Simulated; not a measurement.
Write the native input for the program that does the following.

```
Task                : relaxation of cell and atoms
Functional          : RPBE
Dispersion          : D4
Potentials or basis : built-in PAW
Cutoff              : 420 eV (not typed: the program's choice for these potentials)
k mesh              : 7 × 7 × 7
Occupations         : fermi-dirac, width 0.05 eV
Spin                : collinear spin, ferromagnetic start
Starting moments    : [0.0, 3.0, 0.0, 0.0, 0.0] μB
```

BaFeO3:

```
Ba Fe O
1.0
     4.02000    0.00000    0.00000
     0.00000    4.02000    0.00000
     0.00000    0.00000    4.02000
Ba Fe O
1 1 3
Direct
  0.00000 0.00000 0.00000
  0.50000 0.50000 0.50000
  0.50000 0.00000 0.50000
  0.00000 0.50000 0.50000
  0.50000 0.50000 0.00000
```

The input as run:

input.yaml

```yaml
crystal:
  lattice:
    - [4.02, 0.0, 0.0]
    - [0.0, 4.02, 0.0]
    - [0.0, 0.0, 4.02]
  atoms:
    - { symbol: Ba, position: [0.0, 0.0, 0.0] }
    - { symbol: Fe, position: [0.5, 0.5, 0.5], spin: 3.0 }
    - { symbol: O, position: [0.5, 0.0, 0.5] }
    - { symbol: O, position: [0.0, 0.5, 0.5] }
    - { symbol: O, position: [0.5, 0.5, 0.0] }
hamiltonian:
  xc: rpbe
  pseudopotentials: { kind: paw }
  dispersion: d4
magnetization:
  spin_polarized: true
kpoints:
  mp_grid: { grid: [7, 7, 7] }
scf:
  occupations: { method: fermi_dirac, width: 0.05 }
output:
  forces: true
  stress: true
  write_density: true
  write_potential: true
  elf: true
  volumetric_format: npy
relax:
  f_tol: 0.01
  max_steps: 40
  cell: { stress_tol: 0.05 }
```

Potentials or basis: built-in PAW.

The run is started by

```sh
$ dft run input.yaml --threads 2 --pin off --max-ram 5632MiB --backend cpu --events-out ev --progress --plain --runs-dir out
```

Results of the run:

```json
{
  "Relaxed volume": "12.34 Å³/atom",
  "Relaxed cell": "a = 3.952 Å, b = 3.952 Å, c = 3.952 Å, α = 90.00°, β = 90.00°, γ = 90.00°",
  "Space group after relaxing (to 0.05 Å)": "Pm-3m (No. 221)",
  "Energy gained by relaxing": "13.4 meV/atom",
  "Ionic steps": "7",
  "Pressure after relaxing": "0.0 GPa",
  "Band gap on the k mesh": "none (metal or under the smearing width)",
  "Net moment": "3.84 μB per cell",
  "Absolute moment": "3.90 μB per cell",
  "Site moments": "Ba +0.01; Fe +2.97; O +0.18 μB"
}
```

Caveat: the plane-wave basis is chosen anew once the cell has moved, so the energies of steps on either side of that aren't comparable; the pressure holds a Pulay correction of +0.5 GPa for the finite cutoff; a cell with one magnetic atom can't hold antiferromagnetic order, which such compounds often take; semilocal functionals often make such compounds metallic where correlation or magnetic order opens a gap, which also shifts bond lengths; pairwise dispersion overbinds metals, which lowers pressure and volume; the PAW data sets come from PBE, with cores solved anew for the run's functional, which leaves a small shift of forces and pressure.

It took 32 s on 2 threads of Intel(R) Xeon(R) Platinum 8375C CPU @ 2.90GHz (Ice Lake) (shared host), peak memory 0.45 GiB.
